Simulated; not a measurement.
Calculated with an electronic-structure code: FeBiO3, settings compared

input.yaml:

```yaml
crystal:
  lattice:
    - [5.679181, 0.0, 0.0]
    - [-2.83959, 4.918323, 0.0]
    - [-2.83959, 1.639441, 4.710059]
  atoms:
    - { symbol: Bi, position: [0.0, 0.0, 0.0] }
    - { symbol: Bi, position: [0.5, 0.5, 0.5] }
    - { symbol: Fe, position: [0.22067, 0.77933, 0.66201] }
    - { symbol: Fe, position: [0.72067, 0.27933, 0.16201] }
    - { symbol: O, position: [0.40026, 0.06504, 0.85768] }
    - { symbol: O, position: [0.93496, 0.47754, 0.85768] }
    - { symbol: O, position: [0.52246, 0.59974, 0.85768] }
    - { symbol: O, position: [0.43496, 0.09974, 0.35768] }
    - { symbol: O, position: [0.02246, 0.56504, 0.35768] }
    - { symbol: O, position: [0.90026, 0.97754, 0.35768] }
  symmetry: { tolerance: 0.0003 }
kpoints:
  mp_grid: { grid: [4, 4, 4], shift: [0, 0, 0] }
magnetization:
  spin_polarized: false
scf:
  occupations: { method: fermi_dirac }
hamiltonian:
  pseudopotentials: { kind: paw }
  xc: pbe
basis:
  ecutwfc: 420
output:
  forces: true
  stress: true
  eigenvalues: true
  write_density: true
  write_potential: true
  elf: true
  volumetric_format: npy
```

Run with:

```bash
dft run input.yaml --threads 1 --pin off --max-ram 2560MiB --backend cpu --events-out ev --progress --plain --runs-dir out
```

Origin of the cell: a database entry, scaled a little.

The smearing width isn't typed, so it takes its default of 0.1 eV.

Output of this run (shortened):

```
Warning: crystal.lattice misses the space group found at crystal.symmetry.tolerance 3.0e-4 in a digit that the deck types, which is why this is a warning: making the lattice exact moves one o […]
Pseudopotentials: kind: paw
Pseudopotential: Bi, paw, valence charge 15, recommended cutoff 420 eV (normal), Bi.paw
Pseudopotential: Fe, paw, valence charge 16, recommended cutoff 420 eV (normal), Fe.paw
Pseudopotential: O, paw, valence charge 6, recommended cutoff 420 eV (normal), O.paw
Functional definition: PBE
  exchange = pbe_x(kappa = kappa, mu = beta*pi^2/3)
  correlation = pbe_c(beta = beta)
Crystal: 10 atoms, lattice volume = 131.562 Å³
Basis set: ecut = 420 eV, 2649 PW (Γ), exchange–correlation on 80×80×80 points (8 copies of the dense FFT grid, shifted against one another)
Bands: 59, of which v1, the nominal top of the filled ones, is band 49 counted from 1 (48 counted from 0)
Symmetry: 6 space group operations
[… 8 lines left out …]
Initial density: superposition of atomic densities (neutral atoms: chi_scale 0, normalization atom), corrected by the library's trained network
Functional: x = pbe(κ = 0.804, μ = 0.219515), c = pbe(β = 0.066725)
SCF iter   1: F=—  HF=-37153.718501 eV  Δρ=4.06e-3  dr2=6.38e-3  defer=3
SCF iter   2: F=—  HF=-37153.721083 eV  Δρ=2.16e-3  dr2=2.16e-3  defer=3
SCF iter   3: F=—  HF=-37153.721712 eV  Δρ=9.64e-4  dr2=3.24e-4  defer=3
SCF iter   4: F=—  HF=-37153.721639 eV  Δρ=1.98e-4  dr2=4.69e-5  defer=3
SCF iter   5: F=—  HF=-37153.721649 eV  Δρ=6.67e-5  dr2=9.13e-6  defer=3
SCF iter   6: F=—  HF=-37153.721650 eV  Δρ=2.60e-5  dr2=1.34e-6  defer=3
SCF iter   7: F=—  HF=-37153.721650 eV  Δρ=1.01e-5  dr2=1.23e-7  defer=3
SCF iter   8: F=-37153.721650 eV  HF=-37153.721650 eV  Δρ=2.51e-6  dr2=1.44e-8
SCF 1 converged in 8 iterations: F = -37153.721650 eV  dr2 = 1.44e-8
SCF converged after 8 iterations
Free energy (F): -37153.721650 eV
Harris-Foulkes:  -37153.721650 eV  (|F-HF|=2.87e-9)
Internal energy: -37153.358665 eV  (E = F + TS)
E sigma→0 (E₀):  -37153.540157 eV
Entropy (-TS):   -0.362985 eV (-36.298 meV/atom)
Fermi energy:    10.809195 eV
--- Per-component energies (eV) ---
  E_band       = -791.269094
  E_kinetic    = 2323.411288
  E_local      = -10290.468599  (includes V_loc(G=0)·N_el)
  E_nonlocal   = 1857.407269
  E_hartree    = 3919.922638
  E_xc         = -973.628828
  E_vxc        = -1146.524778  (∫ρ·V_xc dr)
  E_paw        = -25000.669401  (= ΣΔE_a)
  E_vpaw       = -1374.957028  (= ΣTr[D̂ρ^β])
  E_aug_tail   = 0.015412  (compensation charges beyond the density's cutoff)
  E_ewald      = -8989.348444
  E_smearing   = -0.362985  (= −TS)
  Σ components = -37153.721650   (vs F -37153.721650, Δ=0.00e0)
--- Forces (eV/Å), atoms counted from 1 ---
  atom   1  Bi     0.000000    -0.000000     0.427473
  atom   2  Bi     0.000000    -0.000000     0.427473
  atom   3  Fe    -0.000000     0.000000    -0.272155
[… 2 lines left out …]
  atom   6  O      0.195252     0.064112    -0.051758
  atom   7  O     -0.153149     0.137037    -0.051758
  atom   8  O      0.153149     0.137037    -0.051758
  atom   9  O      0.042103    -0.201149    -0.051758
  atom  10  O     -0.195252     0.064112    -0.051758
  max |Σ_I F_I| component: 8.99e-5 eV/Å
--- Stress (GPa, compression-positive) ---
      -14.598153      -0.000000       0.000000
       -0.000000     -14.598153      -0.000000
        0.000000      -0.000000     -13.625795
  P = ⅓ Tr σ = -14.2740 GPa (-142.740 kbar)
```

The same input was run again with these changes:

1. `kpoints.mp_grid.grid` [4, 4, 4] → [3, 3, 3]
2. `hamiltonian.xc` pbe → revpbe; `scf.convergence.dr2_threshold` default → 1.0e-09
3. `basis.xc_grid` default → 4

```
 run        end  SCF iterations  P (GPa)  max force component (eV/Å)  moment (μB)  ΔE(σ→0) (meV/atom)
base  converged               8   -14.27                       0.427            –                   0
   1  converged               8   -14.29                       0.424            –               -0.70
   2  converged              10   -11.39                       0.384            –                   –
   3  converged               8   -14.27                       0.427            –               -0.01
```

Energies are compared only where functional, datasets, charge and starting cell are the same.

Caveats of the base run: no spin polarisation, so a magnetic state may lie lower; no spin-orbit coupling, though heavy elements are present; the k mesh is coarse if the cell is a metal.

Run 2: forces of this functional can be a tenth off on datasets made under PBE.

The base run ran for 5.5 s on 1 thread of Intel(R) Xeon(R) 6975P-C (Granite Rapids), with other jobs on the host, peak memory 0.44 GiB, from the program's own first density.
